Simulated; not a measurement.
A plane-wave DFT run (scalar-relativistic PAW potentials unless the input names others): input and command.

```yaml
crystal:
  lattice:
    - [4.6305, 0.0, 0.0]
    - [0.0, 4.6305, 0.0]
    - [0.0, 0.0, 4.725]
  atoms:
    - { symbol: Na, position: [0.5, 0.0, 0.0] }
    - { symbol: Na, position: [0.0, 0.5, 0.0] }
    - { symbol: Na, position: [0.0, 0.0, 0.5] }
    - { symbol: "N", position: [0.0, 0.0, 0.0] }
basis:
  ecutwfc: 420
  ecutrho_ratio: 1
kpoints:
  mp_grid: { grid: [10, 10, 10] }
hamiltonian:
  xc: pbesol
scf:
  occupations: { method: gaussian, width: 0.15 }
  max_iter: 100
output:
  forces: true
  eigenvalues: true
  stress: true
```

```bash
dft run input.yaml --threads 1 --pin off --max-ram 1228MiB --backend cpu --events-out ev --progress --plain --runs-dir out
```

Abridged log:
```
Pseudopotentials: kind: paw
Pseudopotential: Na, paw, valence charge 9, recommended cutoff 420 eV (normal)
Pseudopotential: N, paw, valence charge 5, recommended cutoff 420 eV (normal)
Functional definition: PBEsol
Crystal: 4 atoms, lattice volume = 101.311 Å³
Basis set: ecut = 420 eV, 1959 PW (Γ), exchange–correlation on 48×48×48 points (8 copies of the dense FFT grid, shifted against one another)
Bands: 20, of which v1, the nominal top of the filled ones, is band 16 counted from 1 (15 counted from 0)
Symmetry: 16 space group operations
Space group: P4/mmm (ITA 123), of the structure as read, at distance tolerance 4.7e-5 Å
k-points: 126 of 1000
Initial density: superposition of atomic densities (neutral atoms: chi_scale 0, normalization atom), corrected by the library's trained network
Initial wavefunctions: pseudopotential atomic-orbital guess
Functional: x = pbesol(κ = 0.804, μ = 0.12345679), c = pbesol(β = 0.046)
SCF iter   1: F=—  HF=-4805.529018 eV  |F-HF|=—  |Δ(HF+E_count)|=         —  Δρ=5.67e-3  dr2=5.16e-2  ethr=1.77e-3  ⟨swp⟩=4.8  Hψ=9809  notcnv=0
SCF iter   2: F=—  HF=-4805.523445 eV  |F-HF|=—  |Δ(HF+E_count)|=   5.57e-3  Δρ=2.94e-3  dr2=7.70e-3  ethr=1.61e-4  ⟨swp⟩=2.0  Hψ=3975  notcnv=0
SCF iter   3: F=—  HF=-4805.522807 eV  |F-HF|=—  |Δ(HF+E_count)|=   6.38e-4  Δρ=8.44e-4  dr2=4.50e-4  ethr=2.41e-5  ⟨swp⟩=2.0  Hψ=3026  notcnv=0
SCF iter   4: F=—  HF=-4805.523330 eV  |F-HF|=—  |Δ(HF+E_count)|=   5.23e-4  Δρ=1.91e-4  dr2=2.51e-5  ethr=1.41e-6  ⟨swp⟩=3.0  Hψ=4567  notcnv=0
SCF iter   5: F=—  HF=-4805.518094 eV  |F-HF|=—  |Δ(HF+E_count)|=   5.24e-3  Δρ=1.18e-4  dr2=3.32e-5  ethr=7.84e-8  ⟨swp⟩=2.6  Hψ=4652  notcnv=0
SCF iter   6: F=—  HF=-4805.518096 eV  |F-HF|=—  |Δ(HF+E_count)|=   2.05e-6  Δρ=7.71e-5  dr2=1.41e-5  ethr=7.84e-8  ⟨swp⟩=1.0  Hψ=2520  notcnv=0
SCF iter   7: F=—  HF=-4805.518102 eV  |F-HF|=—  |Δ(HF+E_count)|=   5.51e-6  Δρ=2.00e-5  dr2=1.19e-6  ethr=4.40e-8  ⟨swp⟩=2.0  Hψ=2776  notcnv=0
SCF iter   8: F=—  HF=-4805.518102 eV  |F-HF|=—  |Δ(HF+E_count)|=   2.03e-7  Δρ=6.46e-6  dr2=1.09e-7  ethr=3.71e-9  ⟨swp⟩=2.0  Hψ=2844  notcnv=0
SCF iter   9: F=-4805.518102 eV  HF=-4805.518102 eV  |F-HF|=3.92e-9  |Δ(HF+E_count)|=   1.14e-8  Δρ=2.32e-6  dr2=1.20e-8  ethr=3.13e-10  ⟨swp⟩=3.3  Hψ=7133  notcnv=0
the search or the solves at the SCF's close seem to have found levels that the self-consistency loop had missed (the run counts 1). By its estimate they hold under 1e-12 electrons; where the run keeps them, the occupations were computed again with them
SCF 1 converged in 9 iterations: F = -4805.518102 eV  dr2 = 1.20e-8
SCF converged after 9 iterations
Free energy (F): -4805.518102 eV
Harris-Foulkes:  -4805.518102 eV  (|F-HF|=3.92e-9)
Internal energy: -4805.511647 eV  (E = F + TS)
E sigma→0 (E₀):  -4805.514875 eV
Entropy (-TS):   -0.006455 eV (-1.614 meV/atom)
Fermi energy:    1.874936 eV
--- Forces (eV/Å), atoms counted from 1 ---
  atom   1  Na     0.00000000     0.00000000     0.00000000
  atom   2  Na     0.00000000     0.00000000     0.00000000
  atom   3  Na     0.00000000     0.00000000     0.00000000
  atom   4  N      0.00000000     0.00000000     0.00000000
--- Stress (GPa, compression-positive) ---
        1.856799       0.000000       0.000000
        0.000000       1.856799       0.000000
        0.000000       0.000000       0.723105
  P = ⅓ Tr σ = 1.4789 GPa (14.789 kbar)
```

Find the fault.

The fault is a density cutoff too low for products of the waves, which reach up to 4 times the waves' cutoff (basis.ecutrho_ratio: not typed → 1, the first being the value of the sound run). Setting it back cures it. The log, from which this was withheld above, says: «Warning: basis.ecutrho_ratio = 1 (ecutrho = 420 eV) is below the records' recommended 1680 eV» «settings of this run that can trade accuracy for cost: basis.ecutrho_ratio < 4. Do not mix this run's numbers with those of runs without the same settings; the input reference describes each key» The run converged all the same, with an energy at zero smearing 88.64 meV/atom below the reference's, pressure 1.48 GPa, largest force 0.000 eV/Å, no gap on the mesh, so convergence alone doesn't show that an input is right. A reference run from the same start on usual settings converged with pressure 0.59 GPa, largest force 0.000 eV/Å, no gap on the mesh.

Cost: 3 timed runs behind this (inputs of 4 atoms) took 3.3 to 15 s of wall time each, on one thread (processor not recorded). The program was a development build.
